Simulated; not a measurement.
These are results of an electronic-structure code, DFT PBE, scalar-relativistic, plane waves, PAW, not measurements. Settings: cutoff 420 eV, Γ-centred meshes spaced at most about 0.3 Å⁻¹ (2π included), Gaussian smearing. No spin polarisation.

All energies are static (0 K, no zero-point motion).

Task: Which of these relaxed structures of Lu2Se3 is the lowest in energy?
A.

Space group P-3m1 (No. 164). a = 4.051 Å, b = 4.051 Å, c = 10.605 Å, α = 90.00°, β = 90.00°, γ = 120.00°
| atom | site | symmetry | x | y | z |
| --- | --- | --- | --- | --- | --- |
| Lu | 2d | 3m. | 0.6667 | 0.3333 | 0.1752 |
| Se | 2d | 3m. | 0.6667 | 0.3333 | 0.6960 |
| Se | 1a | -3m. | 0.0000 | 0.0000 | 0.0000 |

B.

Space group P-62m (No. 189). a = 6.962 Å, b = 6.962 Å, c = 3.627 Å, α = 90.00°, β = 90.00°, γ = 120.00°
```
atom  site  symmetry       x       y       z
  Lu    2d      -6.. 0.3333  0.6667  0.5000
  Se    3f       m2m  0.3848  0.3848  0.0000
```

Result: A. The other, B, lies 99 meV/atom higher. Counting Se atoms around Lu (those within 1.25 times the shortest such distance or 1.15 times the sum of covalent radii; a plus sign parts nearer from farther groups): A has Lu 3+3; B has Lu 6. Both come from invented guesses. The lowest form computed isn't among them: it has space group Fddd (No. 70), 27.5 Å³/atom, is reached from a Materials Project cell and lies 68 meV/atom below the best shown.

No dispersion correction is applied, so the spacing and binding between layers, chains or molecules are poorly described (P-3m1), and this can change margins and order among such cells. Cells relaxed within their symmetry can be saddle points. Some candidate types were left out of the draw beforehand, so a known form may be missing.
